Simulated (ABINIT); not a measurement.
Input of an ABINIT 10.8.3 (patched build) run:

The input run.abi:

```
# Pseudopotentials
pp_dirpath "./"
pseudos "As.upf, Al.upf"

# Structure
acell 3*1.0 Angstrom
rprim
     0.0000000000     2.8304000000     2.8304000000
     2.8304000000     0.0000000000     2.8304000000
     2.8304000000     2.8304000000     0.0000000000
ntypat 2
znucl 33 13
natom 2
typat 1 2
xred
     0.7500000000     0.7500000000     0.7500000000
     0.0000000000     0.0000000000     0.0000000000

# Plane-wave basis
ecut 42.0

# k points
kptopt 1
ngkpt 6 6 6
nshiftk 1
shiftk 0.0 0.0 0.0

# Exchange and correlation
ixc -116133

# Bands and occupations
nband 13
occopt 3
tsmear 0.00183747

# SCF cycle
nstep 100
tolvrs 1.0e-10

# Output
iomode 3
prtwf 0
prtden 0
prteig 0
prtebands 0
enunit 1
```

Potentials or basis: PseudoDojo NC SR PBEsol v0.4.1 standard.

Launch:

```console
$ mpirun --bind-to none -np 4 abinit run.abi > log 2>&1
```

(1) Predict the pressure.

(2) What does it give for the band gap on the k mesh?

Results:

(1) 0.5 GPa.

(2) 1.32 eV, indirect (least direct gap 1.95 eV).

The PBEsol single point behind this (2 atoms in its input) took 8.1 s of wall time on 4 MPI ranks of Arm Neoverse V2. The host was shared, so the time is rough.
